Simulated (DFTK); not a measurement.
# AlP (F-43m) in DFTK: reference runs

Aim: a first look at AlP with PBEsol, on the cell as given.

Everything below comes from runs of DFTK 0.8.2. Logs are shortened: lines on timing, memory, paths and dates and some standing lists are left out, and cuts for length are marked.

**What was measured.**

A printed reference work, data compilation reports, for a bulk crystal of AlP at 4.2 K: band gap 2.505 eV (indirect).

The runs below are set against these values where they give the same quantity.

**1. Starting point**

Symmetry: F-43m, No. 216, cubic system. Conventional cell: a = 5.451 Å, b = 5.451 Å, c = 5.451 Å, α = 90.00°, β = 90.00°, γ = 90.00°. P (site symmetry -43m) is surrounded by 4 Al at 2.36 Å. Al (site symmetry -43m) has 4 P at 2.36 Å as nearest neighbours.

**2. Single point, PBEsol**

File run.jl:

```julia
using DFTK
using PseudoPotentialData
using Unitful, UnitfulAtomic
using LinearAlgebra, Printf
include("save.jl")
disable_threading()

# lattice vectors are the columns
lattice = austrip(1u"Å") * [           0.0         2.7255         2.7255;
                   2.7255            0.0         2.7255;
                   2.7255         2.7255            0.0]
symbols   = [:P, :Al]
positions = [[0.75, 0.75, 0.75],
             [0.0, 0.0, 0.0]]
pseudopotentials = PseudoFamily("dojo.nc.sr.pbesol.v0_4_1.standard.upf")
elements = Dict(s => ElementPsp(s, pseudopotentials) for s in unique(symbols))
atoms    = [elements[s] for s in symbols]

build_model(lattice, positions; symmetries=true) =
    model_DFT(lattice, atoms, positions;
              functionals=PBEsol(),
              temperature=austrip(0.05u"eV"),
              smearing=Smearing.FermiDirac(),
              symmetries)
Ecut  = 28.0  # hartree
kgrid = [8, 8, 8]
tol   = 1e-6
to_GPa = ustrip(uconvert(u"GPa", 1u"hartree/bohr^3"))

model = build_model(lattice, positions)
basis = PlaneWaveBasis(model; Ecut, kgrid)
display(basis)
scfres = self_consistent_field(basis;
                               tol,
                               nbandsalg=AdaptiveBands(model; n_bands_converge=9))
display(scfres.energies)
@printf "Fermi level: %.6f eV\n" ustrip(auconvert(u"eV", something(scfres.εF, NaN)))
forces = compute_forces_cart(scfres)
println("Forces (eV/Å)")
for (s, f) in zip(symbols, forces)
    @printf "%-3s %12.6f %12.6f %12.6f\n" s ustrip.(auconvert.(u"eV/Å", f))...
end
stress = compute_stresses_cart(scfres)
println("Stress (GPa)")
display(round.(stress * to_GPa; digits=4))
println("Levels at the first k-point (eV): ", round.(ustrip.(auconvert.(u"eV", scfres.eigenvalues[1][1:scfres.n_bands_converge])); digits=4))
save_scf!(scfres; forces, stress)
```

Potentials or basis: dojo.nc.sr.pbesol.v0_4_1.standard.upf (PBEsol).

Command:

```sh
$ julia --threads=1 run.jl  # save.jl only writes the numbers to a file and isn't shown; printed stress counts tension as positive; times include loading and compiling
```

Log:

```text
PlaneWaveBasis discretization:

    Ecut                 : 28.0 Ha
    fft_size             : (40, 40, 40), 64000 total points
    kgrid                : MonkhorstPack([8, 8, 8])
    num.   red. kpoints  : 512
    num. irred. kpoints  : 43

    Discretized Model(gga_x_pbe_sol+gga_c_pbe_sol, 3D):
        lattice (in Bohr)    : [0         , 5.15045   , 5.15045   ]
                               [5.15045   , 0         , 5.15045   ]
                               [5.15045   , 5.15045   , 0         ]
        unit cell volume     : 273.25 Bohr³

        atoms                : AlP
        pseudopot. family    : PseudoFamily("dojo.nc.sr.pbesol.v0_4_1.standard.upf")

        num. electrons       : 8
        spin polarization    : none
        temperature          : 0.0018375 Ha
        smearing             : DFTK.Smearing.FermiDirac()

        terms                : Kinetic()
                               AtomicLocal()
                               AtomicNonlocal()
                               Ewald(nothing)
                               PspCorrection()
                               Hartree()
                               Xc(gga_x_pbe_sol, gga_c_pbe_sol)
                               Entropy()
n     Energy            log10(ΔE)   log10(Δρ)   Diag   Δtime
---   ---------------   ---------   ---------   ----   ------
  1   -9.274443359705                   -0.96    4.6    4.90s
  2   -9.282795094552       -2.08       -1.48    1.0    1.99s
  3   -9.283292853801       -3.30       -2.35    2.8    3.22s
  4   -9.283318665573       -4.59       -3.11    2.3    3.04s
  5   -9.283319146676       -6.32       -3.78    2.7    3.34s
  6   -9.283319157218       -7.98       -4.80    2.4    2.92s
  7   -9.283319157672       -9.34       -5.55    3.6    3.52s
  8   -9.283319157676      -11.40       -6.41    2.5    2.90s
Energy breakdown (in Ha):
    Kinetic             3.3894758
    AtomicLocal         -3.4284909
    AtomicNonlocal      1.4813116
    Ewald               -8.7343553
    PspCorrection       0.2341361
    Hartree             0.9047414
    Xc                  -3.1301380
    Entropy             -0.0000000

    total               -9.283319157676
Fermi level: 4.941189 eV
Forces (eV/Å)
P      -0.000000    -0.000000    -0.000000
Al     -0.000000    -0.000000    -0.000000
Stress (GPa)
3×3 StaticArraysCore.SMatrix{3, 3, Float64, 9} with indices SOneTo(3)×SOneTo(3):
 -0.8741   0.0      0.0
  0.0     -0.8741   0.0
  0.0      0.0     -0.8741
Levels at the first k-point (eV): [-7.3316, 4.2284, 4.2284, 4.2284, 7.443, 8.7334, 8.7334, 8.7334, 13.0093]
```

It took 80 s on 1 thread of Intel Xeon Platinum 8488C (Sapphire Rapids), shared host; peak memory 1.7 GiB.

Results:

```
Free energy            : -252.6120 eV
Pressure               : 0.9 GPa
Band gap on the k mesh : 1.43 eV, indirect (least direct gap 3.21 eV)
```

**3. Comparison with measurements**

Step 2. A measured gap of AlP is 2.505 eV (indirect; 4.2 K; a printed reference work, data compilation); the calculated 1.43 eV misses it by -1.08 eV. The value is that of PBEsol on a finite k mesh, which can miss the band edges, without temperature or zero-point motion. Semilocal functionals fall short of measured gaps as a rule.
